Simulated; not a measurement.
**Structure relaxation of BaBrCl**

The calculation used DFT PBE, scalar-relativistic, plane waves, PAW. Cutoff 420 eV, Γ-centred k mesh, Gaussian smearing, no spin polarisation in the final step.

This is the end of a relaxation of cell and atoms.

```
CELL_PARAMETERS angstrom
8.12804 0.00000 0.00000
0.00000 5.05284 0.00000
0.00000 0.00000 10.31639
ATOMIC_POSITIONS crystal
Ba 0.72863 0.25000 0.41185
Ba 0.27137 0.75000 0.58815
Ba 0.22863 0.25000 0.08815
Ba 0.77137 0.75000 0.91185
Br 0.86271 0.75000 0.59739
Br 0.13729 0.25000 0.40261
Br 0.36271 0.75000 0.90261
Br 0.63729 0.25000 0.09739
Cl 0.48993 0.25000 0.64376
Cl 0.51007 0.75000 0.35624
Cl 0.98993 0.25000 0.85624
Cl 0.01007 0.75000 0.14376
```

The zero of energy is the elements' standard structures at the same level (Cl₂ as a molecule); no fitted shifts are applied.

**Question.** What space group does it have?

**Answer.** Pnma (No. 62). Conventional cell: a = 8.128 Å, b = 5.053 Å, c = 10.316 Å. Ba is coordinated by 3 Cl at 3.08–3.14 Å and 4 Br at 3.32–3.35 Å; around Br lie 4 Ba at 3.32–3.35 Å, 5 Cl at 3.80–3.97 Å and 2 Br at 3.92 Å; around Cl lie 3 Ba at 3.08–3.14 Å.

**Question.** How far does it lie from the elements in energy?

**Answer.** -2.408 eV/atom.

**Question.** Is it a metal?

**Answer.** No, the gap on the 4×6×4 mesh is 4.97 eV.

The final run used a 4×6×4 mesh on its 12-atom cell and 0.02 eV smearing.

Cost: 2 runs of about 7.1 core-minutes in all, on Arm Neoverse V2 (shared hosts).